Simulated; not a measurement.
Runs of the program on InSe. It takes space group R3m (No. 160, trigonal). The conventional cell has a = 4.000 Å, b = 4.000 Å, c = 25.320 Å, α = 90.00°, β = 90.00°, γ = 120.00°. In (site symmetry 3m) is surrounded by 3 Se at 2.63 Å and 1 In at 2.82 Å. Around In (site symmetry 3m) lie 3 Se at 2.64 Å and 1 In at 2.82 Å. Se (site symmetry 3m) has 3 In at 2.63 Å as nearest neighbours. Around Se (site symmetry 3m) lie 3 In at 2.64 Å.

```csv
task,level,potentials or basis,cell,k mesh,cutoff (eV),points for each segment of the path,gap on the mesh (eV),pressure (GPa),relaxed volume (Å³/atom),largest force (eV/Å)
relaxation of cell and atoms,rPW86-PBE,built-in PAW,relaxed,8 × 8 × 8,420,-,-,0.0,33.79,-
band structure,revPBE,built-in PAW,as given,8 × 8 × 8,420,14,0.54,4.0,-,(b)
single point,PBE,built-in PAW,as given,6 × 6 × 6,420,-,0.44,(c),-,(a)
relaxation of cell and atoms,PBEsol+D3(BJ),built-in PAW,relaxed,8 × 8 × 8,420,-,0.34,0.0,27.38,-
```

Alike in all rows: no spin polarisation; smearing fermi-dirac 0.05 eV.

Estimate the missing entries.

(a) 0.36; (b) 0.39; (c) 2.8.

Caveats: the PAW data sets come from PBE, with cores solved anew for the run's functional, which leaves a small shift of forces and pressure (some runs); spin-orbit coupling is left out, which moves the levels of the heavy elements (some runs); the plane-wave basis is chosen anew once the cell has moved, so the energies of steps on either side of that aren't comparable (some runs); the volume moved by over 15 % (some runs); the volume moved by +16 % from the deposited cell, more than functionals usually miss (some runs).

A k mesh can miss the band edges, and the runs leave out spin-orbit coupling on In, Se.

Wall-clock times with 4 atoms in the input: PBE single point, 3.7 s; revPBE band structure, 12 s; PBEsol+D3(BJ) cell relaxation, 39 s; rPW86-PBE cell relaxation, 48 s. They ran on 2 threads of Intel Xeon Platinum 8581C (Emerald Rapids). Launch command: `dft run input.yaml --threads 2 --pin off --max-ram 5120MiB --backend cpu --events-out ev --progress --plain --runs-dir out`. The times give a sense of scale, and aren't a controlled comparison. The hosts were shared, and the program was a development build.
